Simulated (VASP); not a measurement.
Mn3AgN:

```
CELL_PARAMETERS angstrom
4.01950 0.00000 0.00000
0.00000 4.01950 0.00000
0.00000 0.00000 4.01950
ATOMIC_POSITIONS crystal
Ag 0.00000 0.00000 0.00000
Mn 0.50000 0.50000 0.00000
Mn 0.50000 0.00000 0.50000
Mn 0.00000 0.50000 0.50000
N 0.50000 0.50000 0.50000
```

Base run:

| Quantity | Value |
| --- | --- |
| Program | VASP 6.6.1 |
| Functional | TPSS |
| Potentials or basis | VASP PAW PBE potentials, release 64 (Ag, Mn_pv, N) |
| Cutoff | 520 eV |
| k mesh | 5 × 5 × 5 |
| Occupations | fermi-dirac, width 0.05 eV |
| Spin | collinear spin, ferromagnetic start |
| Starting moments | [0.0, 4.0, 4.0, 4.0, 0.0] μB |

Its results: net moment 10.18 μB per cell.

**Question.** After a change of settings the same cell gave: net moment 9.64 μB per cell. Which change was it?
A. functional from TPSS to revPBE
B. functional from TPSS to TB-mBJ
C. functional from TPSS to SCAN
D. functional from TPSS to BLYP

**Answer.** D.

Caveats: only a ferromagnetic start was run, and an antiferromagnetic order may lie lower in energy.

Runs at the PBE level aren't shown here.

Cost: 11 timed runs behind this (inputs of 5 atoms) took 1.9 to 7.9 min of wall time each (median 2.4 min), on one MPI rank of AMD EPYC 9R45 (Zen 5). Among them: revPBE band structure, 2 min; SCAN band structure, 7.9 min. Each time covers all that its run computed. The hosts were shared with other jobs, which can slow a run.
